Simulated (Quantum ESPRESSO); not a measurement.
# HgSe (F-43m) in Quantum ESPRESSO: notebook, part 2 of 2

Quantum ESPRESSO 7.5. The steps go on from the part before.

### 4 Single point, PBE+D3(BJ), 26.94 Å³/atom

File pw.in:

```
&CONTROL
  calculation = 'scf'
  prefix = 'pwscf'
  outdir = './tmp'
  pseudo_dir = './pseudo'
  tprnfor = .true.
  tstress = .true.
  disk_io = 'nowf'
/
&SYSTEM
  ibrav = 0
  nat = 2
  ntyp = 2
  ecutwfc = 86
  nbnd = 26
  occupations = 'smearing'
  smearing = 'fd'
  degauss = 0.00367493
  vdw_corr = 'grimme-d3'
  dftd3_version = 4
/
&ELECTRONS
  conv_thr = 4d-10
  electron_maxstep = 120
  mixing_beta = 0.5
/
ATOMIC_SPECIES
Hg   200.5920 Hg.upf
Se    78.9710 Se.upf
CELL_PARAMETERS angstrom
   0.0000000000    2.9979273976    2.9979273976
   2.9979273976    0.0000000000    2.9979273976
   2.9979273976    2.9979273976    0.0000000000
ATOMIC_POSITIONS crystal
Hg     0.0000000000    0.0000000000    0.0000000000
Se     0.7500000000    0.7500000000    0.7500000000
K_POINTS automatic
8 8 8 0 0 0
```

Launch:

```
$ OMP_NUM_THREADS=1 pw.x -in pw.in > pw.out
```

It converged, with:

```
Free energy            : -7833.9056 eV
Pressure               : 5.4 GPa
Band gap on the k mesh : none (metal or under the smearing width)
```

Caveat: pairwise dispersion overbinds metals, which lowers pressure and volume.

### 5 Single point, PBE+D3(BJ), 27.51 Å³/atom

Changes to pw.in since step 4:

```diff
@@ -30,5 +30,5 @@
 CELL_PARAMETERS angstrom
-   0.0000000000    2.9979273976    2.9979273976
-   2.9979273976    0.0000000000    2.9979273976
-   2.9979273976    2.9979273976    0.0000000000
+   0.0000000000    3.0186034123    3.0186034123
+   3.0186034123    0.0000000000    3.0186034123
+   3.0186034123    3.0186034123    0.0000000000
 ATOMIC_POSITIONS crystal
```

Launch:

```
$ OMP_NUM_THREADS=1 pw.x -in pw.in > pw.out
```

Results (log left out):

| Property | Result |
| --- | --- |
| Free energy | -7833.9385 eV |
| Pressure | 4.0 GPa |
| Band gap on the k mesh | none (metal or under the smearing width) |

Caveat: pairwise dispersion overbinds metals, which lowers pressure and volume.

### 6 Single point, PBE+D3(BJ), 28.07 Å³/atom

Changes to pw.in since step 5:

```diff
@@ -30,5 +30,5 @@
 CELL_PARAMETERS angstrom
-   0.0000000000    3.0186034123    3.0186034123
-   3.0186034123    0.0000000000    3.0186034123
-   3.0186034123    3.0186034123    0.0000000000
+   0.0000000000    3.0390000000    3.0390000000
+   3.0390000000    0.0000000000    3.0390000000
+   3.0390000000    3.0390000000    0.0000000000
 ATOMIC_POSITIONS crystal
```

Potentials or basis: PseudoDojo 0.4.1 SR PBE standard.

Launch:

```
$ OMP_NUM_THREADS=1 pw.x -in pw.in > pw.out
```

It converged, with:

* Free energy: -7833.9618 eV
* Pressure: 2.7 GPa
* Band gap on the k mesh: none (metal or under the smearing width)

Caveat: pairwise dispersion overbinds metals, which lowers pressure and volume.

### 7 Single point, PBE+D3(BJ), 28.63 Å³/atom

Changes to pw.in since step 6:

```diff
@@ -30,5 +30,5 @@
 CELL_PARAMETERS angstrom
-   0.0000000000    3.0390000000    3.0390000000
-   3.0390000000    0.0000000000    3.0390000000
-   3.0390000000    3.0390000000    0.0000000000
+   0.0000000000    3.0591264144    3.0591264144
+   3.0591264144    0.0000000000    3.0591264144
+   3.0591264144    3.0591264144    0.0000000000
 ATOMIC_POSITIONS crystal
```

Launch:

```
$ OMP_NUM_THREADS=1 pw.x -in pw.in > pw.out
```

It converged, with:

- Free energy: -7833.9765 eV
- Pressure: 1.5 GPa
- Band gap on the k mesh: none (metal or under the smearing width)

Caveat: pairwise dispersion overbinds metals, which lowers pressure and volume.

### 8 Single point, PBE+D3(BJ), 29.19 Å³/atom

Changes to pw.in since step 7:

```diff
@@ -30,5 +30,5 @@
 CELL_PARAMETERS angstrom
-   0.0000000000    3.0591264144    3.0591264144
-   3.0591264144    0.0000000000    3.0591264144
-   3.0591264144    3.0591264144    0.0000000000
+   0.0000000000    3.0789914282    3.0789914282
+   3.0789914282    0.0000000000    3.0789914282
+   3.0789914282    3.0789914282    0.0000000000
 ATOMIC_POSITIONS crystal
```

Launch:

```
$ OMP_NUM_THREADS=1 pw.x -in pw.in > pw.out
```

The run converged. Its results:

```
Free energy            : -7833.9835 eV
Pressure               : 0.5 GPa
Band gap on the k mesh : none (metal or under the smearing width)
```

Caveat: pairwise dispersion overbinds metals, which lowers pressure and volume.

### 9 Single point, PBE+D3(BJ), 29.75 Å³/atom

Changes to pw.in since step 8:

```diff
@@ -30,5 +30,5 @@
 CELL_PARAMETERS angstrom
-   0.0000000000    3.0789914282    3.0789914282
-   3.0789914282    0.0000000000    3.0789914282
-   3.0789914282    3.0789914282    0.0000000000
+   0.0000000000    3.0986033673    3.0986033673
+   3.0986033673    0.0000000000    3.0986033673
+   3.0986033673    3.0986033673    0.0000000000
 ATOMIC_POSITIONS crystal
```

Potentials or basis: PseudoDojo 0.4.1 SR PBE standard.

Launch:

```
$ OMP_NUM_THREADS=1 pw.x -in pw.in > pw.out
```

Results (log left out):

```yaml
Free_energy: -7833.9836 eV
Pressure: -0.4 GPa
Band_gap_on_the_k_mesh: none (metal or under the smearing width)
```

Caveat: pairwise dispersion overbinds metals, which lowers pressure and volume.

### 10 Equation of state, PBE+D3(BJ)

Potentials or basis: PseudoDojo 0.4.1 SR PBE standard.

No new run: the results of the series are fitted here.

What came out:

```yaml
Equilibrium_volume: 29.48 Å³/atom
Bulk_modulus: 48 GPa
Pressure_derivative_of_the_bulk_modulus: 5.0
```

Energy against volume, from the lowest point:
```
volume (Å³/atom)  energy (meV/atom)
          26.383              60.93
          26.944              39.02
          27.505              22.54
          28.067              10.90
          28.628               3.56
          29.189               0.07
          29.751               0.00
```

Spin-orbit coupling is left out, which matters for the levels of Hg.

### 11 Comparison with measurements

Step 10. A measured bulk modulus of HgSe is 51.6 GPa (quoted in “The pseudo-binary mercury chalcogenide alloy HgSe0.7S0.3 at high pressure: a mechanism of the zinc blende/cinnabar reconstructive phase transition”, 2002, arxiv:cond-mat/0209548); the calculated 48 GPa misses it by -6.4 %. The fit is for a static lattice scaled at fixed shape and fixed fractional positions.
